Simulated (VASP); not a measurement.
# TlBr (Fm-3m) in VASP: further runs, part 2 of 2

VASP 6.6.1. The steps go on from the part before.

### 3 Single point, PBE+D3(BJ)

This run uses another cell than the first one, of 37.33 Å³/atom, 0.959 times its volume.

INCAR

```
PREC = Accurate ; ENCUT = 520
EDIFF = 1E-7 ; ISMEAR = 0
SIGMA = 0.1 ; LREAL = F
LASPH = T ; NELM = 100
ALGO = Normal ; ISIF = 2
LWAVE = F ; LCHARG = F
GGA = PE ; IVDW = 12
NBANDS = 17
```

KPOINTS

```
regular mesh
0
Gamma
  6 6 6
```

POSCAR

```
TlBr
1.0
    0.0000000000      3.3420417635      3.3420417635
    3.3420417635      0.0000000000      3.3420417635
    3.3420417635      3.3420417635      0.0000000000
Tl Br
1 1
Direct
    0.0000000000      0.0000000000      0.0000000000
    0.5000000000      0.5000000000      0.5000000000
```

Potentials or basis: VASP PAW PBE potentials, release 64 (Tl_d, Br).

Command:

```
$ cat potpaw_PBE.64/Tl_d/POTCAR potpaw_PBE.64/Br/POTCAR > POTCAR
$ mpirun -np 1 vasp_std > vasp.out
```

OUTCAR:

```text
PREC = Accurate
   ENCUT = 520
   EDIFF = 1E-7
   ISMEAR = 0
   LREAL = F
   LASPH = T
   NELM = 100
   ISIF = 2
   GGA = PE
   IVDW = 12
 IVDW          = 12

 ion  position               nearest neighbor table
   1  0.000  0.000  0.000-   2 3.34   2 3.34   2 3.34   2 3.34   2 3.34   2 3.34
   2  0.500  0.500  0.500-   1 3.34   1 3.34   1 3.34   1 3.34   1 3.34   1 3.34

  LATTYP: Found a face centered cubic cell.
 ALAT       =     6.6840835270

  Lattice vectors:

 A1 = (   0.0000000000,   3.3420417635,   3.3420417635)
 A2 = (   3.3420417635,   0.0000000000,   3.3420417635)
 A3 = (   3.3420417635,   3.3420417635,   0.0000000000)

Analysis of symmetry for initial positions (statically):
=====================================================================
 Subroutine PRICEL returns:
 Original cell was already a primitive cell.

 Routine SETGRP: Setting up the symmetry group for a
 face centered cubic supercell.

 Subroutine GETGRP returns: Found 48 space group operations
 (whereof 48 operations were pure point group operations)
 out of a pool of 48 trial point group operations.

The static configuration has the point symmetry O_h .

Analysis of symmetry for dynamics (positions and initial velocities):
=====================================================================
 Subroutine PRICEL returns:
 Original cell was already a primitive cell.

 Routine SETGRP: Setting up the symmetry group for a
 face centered cubic supercell.

 Subroutine GETGRP returns: Found 48 space group operations
 (whereof 48 operations were pure point group operations)
 out of a pool of 48 trial point group operations.

The dynamic configuration has the point symmetry O_h .

 Subroutine INISYM returns: Found 48 space group operations
 (whereof 48 operations are pure point group operations),
[... 101 lines left out ...]
   EFERMI =   0.00;   METHOD = LEGACY
   ISMEAR =     0;   SIGMA  =   0.10  broadening in eV -4-tet -1-fermi 0-gaus
   EFERMI_NEDOS =   21; number of points for ismear=-14 and -15
   IALGO  =     38    algorithm
   IMIX   =      4    mixing-type and parameters
     AMIX     =   0.40;   BMIX     =  1.00
     AMIX_MAG =   1.60;   BMIX_MAG =  1.00
  volume/ion in A,a.u.               =      37.33       251.90
  Fermi-wavevector in a.u.,A,eV,Ry     =   1.055349  1.994321 15.153658  1.113762
  Thomas-Fermi vector in A             =   2.190544
   LORBIT       =      0    0 simple, 1 ext, 2 COOP (PROOUT), +10 PAW based schemes
   GGA     = PE    functional components
   LHFCALC =     F    Hartree Fock is set to
   AEXX    =    0.0000 exact exchange contribution
   IVDW    =    12    specifies the selected vdW correction
   LEPSILON=     F    determine dielectric tensor
   LRPA    =     F    only Hartree local field effects (RPA)
 non-spin polarized calculation
 Gauss-broadening in eV      SIGMA  =   0.10
  energy-cutoff  :      520.00
  volume of cell :       74.66
 maximum number of plane-waves:      2044
   NGX = 17   NGY = 17   NGZ = 17

 number of electron      20.0000001 magnetization

 Free energy of the ion-electron system (eV)
  ---------------------------------------------------
  ext. energy  EPLUGINS =         0.00000000
  ---------------------------------------------------
  free energy    TOTEN  =        -5.62981622 eV

  energy without entropy =       -5.62981622  energy(sigma->0) =       -5.62981622

 E-fermi :   1.8009     XC(G=0):  -8.0264

 val. band max:        1.3231555142   @ k =   0.5000   0.0000   0.0000
 cond. band min:       3.5020393394   @ k =   0.5000   0.0000   0.0000
 fundamental gap:      2.1788838251
 Fermi energy:         1.8009248599

 k-point     1 :       0.0000    0.0000    0.0000
  band No.  band energies     occupation
      1     -12.4530      2.00000
      2      -8.6707      2.00000
      3      -8.6707      2.00000
      4      -8.6707      2.00000
      5      -8.6615      2.00000
      6      -8.6615      2.00000
[... 297 lines left out ...]
      4      -8.6461      2.00000
      5      -8.6308      2.00000
      6      -8.5790      2.00000
[... 9 lines left out ...]
     16      12.7060      0.00000
     17      14.1043      0.00000

------------------------ aborting loop because EDIFF is reached ----------------------------------------

 Edisp (eV)   -0.46982

 E8    (eV) :    -0.2209

  FORCE on cell =-STRESS in cart. coord.  units (eV):
  Direction    XX          YY          ZZ          XY          YZ          ZX
  --------------------------------------------------------------------------------------
  -------------------------------------------------------------------------------------
  Total       0.60133     0.60133     0.60133     0.00000     0.00000    -0.00000
  in kB      12.90507    12.90507    12.90507     0.00000     0.00000    -0.00000
  external pressure =       12.91 kB  Pullay stress =        0.00 kB

 VOLUME and BASIS-vectors are now :
 -----------------------------------------------------------------------------
  energy-cutoff  :      520.00
  volume of cell :       74.66
      direct lattice vectors                 reciprocal lattice vectors
     0.000000000  3.342041764  3.342041764    -0.149609142  0.149609142  0.149609142
     3.342041764  0.000000000  3.342041764     0.149609142 -0.149609142  0.149609142
     3.342041764  3.342041764  0.000000000     0.149609142  0.149609142 -0.149609142

 POSITION                                       TOTAL-FORCE (eV/Angst)
 -----------------------------------------------------------------------------------
      0.00000      0.00000      0.00000         0.000000     -0.000000     -0.000000
      3.34204      3.34204      3.34204        -0.000000      0.000000      0.000000
 -----------------------------------------------------------------------------------
    total drift:                                0.000000      0.000000      0.000000

  FREE ENERGIE OF THE ION-ELECTRON SYSTEM (eV)
  ---------------------------------------------------
  free  energy   TOTEN  =        -6.0996403935 eV

  energy  without entropy=       -6.0996403935  energy(sigma->0) =       -6.09964039
```

stdout:

```text
POSCAR found type information on POSCAR TlBr
 POSCAR found :  2 types and       2 ions
 scaLAPACK will be used
 LDA part: xc-table for (Slater+PW92), standard interpolation
 POSCAR, INCAR and KPOINTS ok, starting setup
 FFT: planning ... GRIDC
 FFT: planning ... GRID_SOFT
 FFT: planning ... GRID
 WAVECAR not read
 entering main loop
```

It took 18 s on 1 thread of AMD EPYC 9R14 (Zen 4), shared host; peak memory 0.18 GiB.

Results:

```
Free energy                : -6.0996 eV
Pressure                   : 1.3 GPa
Band gap on the k mesh     : 2.18 eV, direct
Dispersion energy per atom : -0.235 eV
```

Caveat: spin-orbit coupling is left out, which as a rule narrows the gap of such compounds by several tenths of an eV. As with any semilocal functional, this PBE gap is likely too small.
